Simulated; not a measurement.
**TaC: the effect of functional**

TaC:

```
CELL_PARAMETERS angstrom
0.00000 2.26660 2.26660
2.26660 0.00000 2.26660
2.26660 2.26660 0.00000
ATOMIC_POSITIONS crystal
Ta 0.00000 0.00000 0.00000
C 0.50000 0.50000 0.50000
```

The cell isn't the ideal one: volume scaled by 1.06.

Alike in all runs:

| Quantity | Value |
| --- | --- |
| Program | unnamed code |
| Task | single point |
| Potentials or basis | all-electron LAPW, scalar-relativistic |
| Cutoff | 316 eV (chosen from the basis error) |
| Basis error allowed | 0.001 eV/atom |
| k mesh | 10 × 10 × 10 |
| Occupations | fermi-dirac, width 0.05 eV |
| Spin | no spin polarisation |

Problem. One run gave: pressure -18.9 GPa. Which functional did it use?
A. LDA
B. r2SCAN
C. PBEsol

Solution. C.

```tsv
functional	pressure (GPa)
LDA	-24.4
PBEsol	-18.9
r2SCAN	-14.6
```

Time and hardware: 3 timed runs behind this (inputs of 2 atoms) took 12 to 17 s of wall time each, on one thread of Arm Neoverse V1. The hosts were shared, so the times are rough. The program was a development build.
